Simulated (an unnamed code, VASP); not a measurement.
# One calculation of CdO, two programs

The input INCAR:

```
SYSTEM = CdO
ALGO = Normal
EDIFF = 1E-7
ENCUT = 520
GGA = PE
ISIF = 2
ISMEAR = -1
LASPH = .True.
LCHARG = .False.
LREAL = .False.
LWAVE = .False.
NBANDS = 26
NELM = 100
PREC = Accurate
SIGMA = 0.05
```

Contents of KPOINTS:

```
k-points
0
Gamma
  8 8 5
  0 0 0
```

Contents of POSCAR:

```
CdO
1.0
    3.5946467562      0.0000000000      0.0000000000
   -1.7973233781      3.1130554085      0.0000000000
    0.0000000000      0.0000000000      5.6510725367
Cd O
2 2
Direct
    0.3333333333      0.6666666667      0.9986615200
    0.6666666667      0.3333333333      0.4986615200
    0.3333333333      0.6666666667      0.3862384800
    0.6666666667      0.3333333333      0.8862384800
```

The input input.yaml:

```yaml
crystal:
  lattice:
    - [3.5946467562, 0.0, 0.0]
    - [-1.7973233781, 3.1130554085, 0.0]
    - [0.0, 0.0, 5.6510725367]
  atoms:
    - { symbol: Cd, position: [0.3333333333, 0.6666666667, 0.99866152] }
    - { symbol: Cd, position: [0.6666666667, 0.3333333333, 0.49866152] }
    - { symbol: O, position: [0.3333333333, 0.6666666667, 0.38623848] }
    - { symbol: O, position: [0.6666666667, 0.3333333333, 0.88623848] }
hamiltonian:
  xc: pbe
  pseudopotentials: { kind: paw }
kpoints:
  mp_grid: { grid: [8, 8, 5] }
scf:
  occupations: { method: fermi_dirac, width: 0.05 }
output:
  forces: true
  stress: true
  eigenvalues: true
```

Change from the starting cell: volume scaled by 0.96.

Alike in both runs: task single point; functional PBE; k mesh 8 × 8 × 5; occupations fermi-dirac, width 0.05 eV; no spin polarisation.

```csv
,VASP,unnamed code
version,VASP 6.6.1,unnamed code
potentials or method,"VASP PAW PBE potentials, release 64 (Cd, O)",unnamed-code PAW
plane-wave cutoff (eV),520,420
valence electrons in the cell,36,52
```

|  | VASP | unnamed code | unnamed code less VASP |
| --- | --- | --- | --- |
| gap on the k mesh at the Fermi level (eV) | none | none | - |
| pressure (GPa) | 8.7 | 7.2 | -1.49 |
| largest component of the traceless stress (GPa) | 0.34 | 0.27 | -0.071 |
| rms of the force components (eV/Å) | 0.016 | 0.014 | -0.0021 |

Atom by atom the forces differ by 0.002 eV/Å (rms over components). A gap of «none» marks a metal or a gap that the smearing closes. The two sets of potentials don't hold the same shells in valence.

Caveats: the pressure holds a Pulay correction of +0.4 GPa for the finite cutoff (unnamed code).

How long it took:

- unnamed code: 4 s of wall time on 1 thread of an Intel Xeon at 2.3 GHz, started by `dft run input.yaml --threads 1 --pin off --max-ram 3584MiB --backend cpu --events-out ev --progress --plain --runs-dir out`.

Each time is that of a single run on a host shared with other jobs, which can slow it. A run may also have computed things that aren't shown. The unnamed code was a development build. These times show the scale of the cost.
